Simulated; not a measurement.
# LuPO₄: field gradients at two levels of theory

Cell: an entry of the Crystallography Open Database (COD) (listed for 773 K), ions relaxed with PBE at fixed cell.

```cif
data_LuPO4
_symmetry_space_group_name_H-M 'I4_1/amd:1'
_symmetry_Int_Tables_number 141
_cell_length_a 6.8090
_cell_length_b 6.8090
_cell_length_c 5.9768
_cell_angle_alpha 90.000
_cell_angle_beta 90.000
_cell_angle_gamma 90.000
loop_
_atom_site_label
_atom_site_type_symbol
_atom_site_symmetry_multiplicity
_atom_site_Wyckoff_symbol
_atom_site_fract_x
_atom_site_fract_y
_atom_site_fract_z
Lu Lu 4 a 0.0000 0.5000 0.2500
P P 4 b 0.0000 0.0000 0.5000
O O 16 h 0.0000 0.1773 0.3372
```

One atom of each set is listed; the run and its k-mesh use a cell of 12 atoms with edges of 5.67, 5.67, 5.67 Å.

First run. Level of theory: DFT, PBE, plane waves and PAW, scalar-relativistic, 420 eV cutoff, Γ-centred 5×5×5 k-points, Fermi–Dirac smearing 0.02 eV.

```tsv
site	V_zz (10²¹ V/m²)	η
Lu	-3.33	0.00
P	-0.62	0.00
O	9.29	0.21
```

Second run. The same atoms and settings, except that the functional is PBEsol.

(1) Given the first result, estimate the second.

Results:

(1) 

| site | V_zz | η | change of V_zz |
| --- | --- | --- | --- |
| Lu | -2.89 | 0.00 | +0.44 |
| P | -0.62 | 0.00 | 0.00 |
| O | 9.04 | 0.22 | -0.25 |

The largest change of V_zz is on Lu, from -3.33 to -2.89. In per cent, |V_zz| changes by -13 on Lu, 0 on P, -3 on O (all sites that start above 0.5).

Without spin–orbit coupling the gradients at and beside Lu can be off by some per cent, at some sites by more.

Cost: of two timed runs behind this (inputs of 12 atoms), the shorter took 21 s of wall time and the longer 71 s, on one thread of Arm Neoverse V1. Launch command: `dft run input.yaml --threads 1 --pin off --max-ram 2560MiB --backend cpu --events-out ev --progress --plain --runs-dir out`. The hosts were shared, so the times are rough. The program was a development build.
